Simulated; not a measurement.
# MgS: what changed settings do

The reference input for the program (plane-wave DFT with PAW):

```yaml
crystal:
  lattice:
    - [0.0, 2.8331200468, 2.8331200468]
    - [2.8331200468, 0.0, 2.8331200468]
    - [2.8331200468, 2.8331200468, 0.0]
  atoms:
    - { symbol: Mg, position: [0.0, 0.0, 0.0] }
    - { symbol: S, position: [0.75, 0.75, 0.75] }
basis:
  ecutwfc: 420
kpoints:
  mp_grid: { grid: [8, 8, 8] }
hamiltonian:
  xc: pbe
scf:
  occupations: { method: gaussian, width: 0.1 }
output:
  forces: true
  stress: true
  eigenvalues: true
```

Command:

```bash
dft run input.yaml --threads 1 --pin off --max-ram 1331MiB --backend cpu --events-out ev --progress --plain --runs-dir out
```

The run converges in 6 SCF iterations on 29 irreducible k-points: pressure 0.94 GPa, gap on the sampled k-points 3.45 eV.

These settings were drawn at random to show what each does; none of the numbers is a converged property of the crystal. Each trial's input is given as a difference from the reference's; energies are extrapolated to zero smearing where there is one, and pressure is positive in compression. Charged cells sit in a uniform background, and their pressures hang on that convention.

Trial 1 (volume scaled):

```diff
 crystal:
   lattice:
-    - [0.0, 2.8331200468, 2.8331200468]
-    - [2.8331200468, 0.0, 2.8331200468]
-    - [2.8331200468, 2.8331200468, 0.0]
+    - [0.0, 2.7108137459, 2.7108137459]
+    - [2.7108137459, 0.0, 2.7108137459]
+    - [2.7108137459, 2.7108137459, 0.0]
 basis:
-  ecutwfc: 420
+  ecutwfc: "36 Ry"
 kpoints:
-  mp_grid: { grid: [8, 8, 8] }
+  mp_grid: { kspacing: 0.56 }
 hamiltonian:
-  xc: pbe
+  xc: revpbe
+  hubbard: { sites: [{ species: S, l: p, u_eff: 3.4 }] }
 scf:
-  occupations: { method: gaussian, width: 0.1 }
+  occupations: { method: methfessel_paxton, width: "0.01 Ry" }
```

How does this run end?

The run converges in 7 SCF iterations on 8 irreducible k-points: pressure 11.39 GPa, gap on the sampled k-points 5.18 eV. Under a U the state reached may not be the lowest.

Trial 2:

```diff
-basis:
-  ecutwfc: 420
+basis: {}
 kpoints:
-  mp_grid: { grid: [8, 8, 8] }
+  mp_grid: { grid: [4, 2, 3], shift: [0.5, 0.5, 0] }
+  band_path: { path: [[0, 0, 0], [0.5, 0, 0], [0.5, 0.5, 0.5]], npoints: 4 }
 hamiltonian:
+  pseudopotentials: { kind: paw, source: dft }
 scf:
+  max_iter: 30
+  convergence: { dr2_threshold: "1e-10 eV" }
+accuracy: high
```

What does the program give?

The run converges in 9 SCF iterations on 12 irreducible k-points: at 620 eV, the cutoff that these potentials take when none is typed, pressure 0.55 GPa, largest force 0.016 eV/Å, gap on the sampled k-points 5.09 eV. It warns that the mesh lowers the symmetry.

Trial 3:

```diff
-basis:
-  ecutwfc: 420
+basis: {}
 kpoints:
-  mp_grid: { grid: [8, 8, 8] }
+  mp_grid: { grid: [4, 4, 4] }
 hamiltonian:
+  hubbard: { sites: [{ species: S, l: p, u_eff: 2.9 }] }
+  dispersion: d3bj
 scf:
-  occupations: { method: gaussian, width: 0.1 }
+  occupations: { method: fermi_dirac, width: 0.11 }
+  mixing: { ndim: 6, preconditioner: kerker }
+  initial_density: { chi_scale: 0, normalization: atom }
+  max_iter: 20
+  self_checks: high
 output:
+  dos: {}
```

What does the program give?

The run converges in 8 SCF iterations on 8 irreducible k-points: pressure -2.39 GPa, gap on the sampled k-points 4.55 eV.

Trial 4:

```diff
 hamiltonian:
-  xc: pbe
+  xc: pbesol
 scf:
+  max_iter: 93
+accuracy: best
```

What does the program give?

The program refuses the input:

```text
Error: YAML parse error: error: line 22 column 1: unknown variant `best`, expected one of low, medium, high
```

Next try, with these keys changed back:

```diff
-accuracy: best
```

The run converges in 6 SCF iterations on 29 irreducible k-points: pressure -0.43 GPa, gap on the sampled k-points 3.28 eV.

Trial 5 (origin moved):

```diff
 crystal:
   atoms:
-    - { symbol: Mg, position: [0.0, 0.0, 0.0] }
-    - { symbol: S, position: [0.75, 0.75, 0.75] }
+    - { symbol: Mg, position: [0.853, 0.548, 0.065], spin: 5.0 }
+    - { symbol: S, position: [1.603, 1.298, 0.815] }
+total_charge: -0.5
-basis:
-  ecutwfc: 420
+basis: {}
 kpoints:
-  mp_grid: { grid: [8, 8, 8] }
+  mp_grid: { kspacing: 1.1 }
 scf:
+  lower_state_search: "off"
+  n_extra_bands: 20
 output:
+  populations: true
+magnetization:
+  spin_polarized: true
```

How does this run end?

The run converges in 13 SCF iterations on 3 irreducible k-points: pressure 1.35 GPa (with the neutralising background of the charged cell), no gap, cell moment 0.50 μB. It warns that the count of filled bands differs between k-points; that the starting moments were lost.

Trial 6:

```diff
 kpoints:
-  mp_grid: { grid: [8, 8, 8] }
+  mp_grid: { grid: [2, 2, 2], shift: [0.72, 0.35, 0.04] }
 hamiltonian:
-  xc: pbe
+  xc: pw92
 scf:
+  mixing: { preconditioner: ldos }
+  initial_density: { chi_scale: 0, normalization: atom }
+  max_iter: 86
 output:
+  populations: true
```

How does this run end?

The run converges in 7 SCF iterations on 8 irreducible k-points: pressure -2.85 GPa, largest force 0.038 eV/Å, gap on the sampled k-points 5.13 eV. It warns that the mesh lowers the symmetry.

Trial 7:

```diff
 crystal:
   atoms:
-    - { symbol: S, position: [0.75, 0.75, 0.75] }
+    - { symbol: S, position: [0.75, 0.75, 0.75], spin: 5.0 }
+total_charge: 2
 basis:
-  ecutwfc: 420
+  ecutwfc: 480
+  ecutrho_ratio: 3
 kpoints:
-  mp_grid: { grid: [8, 8, 8] }
+  mp_grid: { grid: [2, 2, 2], shift: [0, 0, 0.5] }
 scf:
-  occupations: { method: gaussian, width: 0.1 }
+  occupations: { method: fermi_dirac }
+  lower_state_search: "off"
 output:
+  populations: true
+magnetization:
+  spin_polarized: true
+  magnetic_field: 10
```

What happens?

The run converges in 13 SCF iterations on 2 irreducible k-points: pressure 20.30 GPa (with the neutralising background of the charged cell), largest force 0.182 eV/Å, cell moment 2.00 μB (in the typed magnetic field). It warns that the density cutoff lies under the recommended one; that the mesh lowers the symmetry.

Trial 8:

```diff
-basis:
-  ecutwfc: 420
+basis: {}
 scf:
+  self_checks: high
+magnetization:
+  spin_polarized: true
+  initial_magnetization: 1.0
+  spin_locking: { lock_magnetization: hard }
```

What happens?

The run converges in 9 SCF iterations on 29 irreducible k-points: energy 1.23 eV per atom above the reference, pressure 4.24 GPa, cell moment 1.00 μB. It warns that the SCF threshold is loose for the stress.

Trial 9:

```diff
 kpoints:
-  mp_grid: { grid: [8, 8, 8] }
+  mp_grid: { grid: [6, 6, 2] }
 hamiltonian:
+  dispersion: d3bjatm
 scf:
+  self_checks: high
+magnetization:
+  spin_polarized: true
+  initial_magnetization: 0.0
```

What happens?

The run converges in 7 SCF iterations on 21 irreducible k-points: pressure -0.52 GPa, largest force 0.024 eV/Å, gap on the sampled k-points 3.44 eV, cell moment 0.00 μB. It warns that no starting moments were given; that the mesh lowers the symmetry.

Trial 10 (volume scaled):

```diff
 crystal:
   lattice:
-    - [0.0, 2.8331200468, 2.8331200468]
-    - [2.8331200468, 0.0, 2.8331200468]
-    - [2.8331200468, 2.8331200468, 0.0]
+    - [0.0, 3.0022530699, 3.0022530699]
+    - [3.0022530699, 0.0, 3.0022530699]
+    - [3.0022530699, 3.0022530699, 0.0]
 basis:
-  ecutwfc: 420
+  ecutwfc: 560
 kpoints:
-  mp_grid: { grid: [8, 8, 8] }
+  mp_grid: { kspacing: 1.0 }
 hamiltonian:
+  pseudopotentials: { kind: paw, source: dft }
 scf:
+  mixing: { algorithm: anderson, beta: 0.35, ndim: 1, q_tf: 0.36 }
+  max_iter: 300
```

What does the program give?

The run converges in 20 SCF iterations on 3 irreducible k-points: pressure -4.29 GPa, gap on the sampled k-points 2.53 eV. It warns that the cutoff lies under the recommended one, 620 eV for these potentials.

Run times: 11 of the runs behind this (inputs of 2 atoms) needed 1.5 to 6.7 s of wall time each (median 2.4 s), on one thread (processor not recorded). Of these: PBE+D3(BJ)+U single point, 1.7 s; PBE+D3(BJ)+ATM single point, 2.3 s; PBEsol single point, 2.4 s; PBE single point (6 runs), 2.2 to 6.7 s each; revPBE+U single point, 2.8 s. This isn't a like-for-like benchmark. The program was a development build.
